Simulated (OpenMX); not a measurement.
TlCl:

```
Tl Cl
1.0
     3.83400    0.00000    0.00000
     0.00000    3.83400    0.00000
     0.00000    0.00000    3.83400
Tl Cl
1 1
Direct
  0.00000 0.00000 0.00000
  0.50000 0.50000 0.50000
```

Base run:

| Quantity | Value |
| --- | --- |
| Program | OpenMX 3.8.5 |
| Functional | LDA |
| Potentials or basis | OpenMX 2013 LDA set, Tl8.0-s3p2d2f1, Cl7.0-s2p2d1f1, grid cutoff 500 Ry |
| k mesh | 5 × 5 × 5 |
| Occupations | fermi-dirac, width 0.05 eV |
| Spin | no spin polarisation |

Its results: pressure -2.8 GPa.

**Question.** The run is repeated on the same cell with these changes: functional from LDA to PBE; potentials or basis from OpenMX 2013 LDA set, Tl8.0-s3p2d2f1, Cl7.0-s2p2d1f1, grid cutoff 500 Ry to OpenMX 2013 PBE set, Tl8.0-s3p2d2f1, Cl7.0-s2p2d1f1, grid cutoff 500 Ry. What comes out?

**Answer.** Pressure 1.7 GPa.

Caveats: the basis of atomic orbitals isn't converged, which shifts pressures, moduli and gaps.

Wall times with 2 atoms in the input: LDA band structure, 1.7 min; PBE band structure, 1.8 min. They ran on one thread of Arm Neoverse V1. Launch command: `openmx TlCl.dat -nt 1 > TlCl.std`. Each time covers all that its run computed. The hosts were shared with other jobs, which can slow a run.
